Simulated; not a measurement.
Input and command of a calculation (plane waves; scalar-relativistic PAW potentials unless the input names others):

```yaml
crystal:
  lattice:
    - [-1.497405245, 1.497405245, 2.193088655]
    - [1.497405245, -1.497405245, 2.193088655]
    - [1.497405245, 1.497405245, -2.193088655]
  atoms:
    - { symbol: Ti, position: [0.0, 0.0, 0.0] }
    - { symbol: H, position: [0.75, 0.25, 0.5] }
    - { symbol: H, position: [0.25, 0.75, 0.5] }
basis:
  ecutwfc: 420
kpoints:
  mp_grid: { grid: [18, 18, 18], kspacing: 0.3 }
hamiltonian:
  xc: pbesol
scf:
  occupations: { method: gaussian, width: 0.1 }
  max_iter: 50
output:
  forces: true
  eigenvalues: true
  stress: true
```

```bash
dft run input.yaml --threads 1 --pin off --max-ram 1331MiB --backend cpu --events-out ev --progress --plain --runs-dir out
```

**Question.** What will the program do with this input?

**Answer.** The program refuses it, because of a mesh typed together with a spacing (kpoints.mp_grid.kspacing: not typed → 0.3). Without that key it is accepted.

Abridged log:
```
Error: invalid value for `kpoints.mp_grid.kspacing`: mutually exclusive with `grid` — set one or the other
```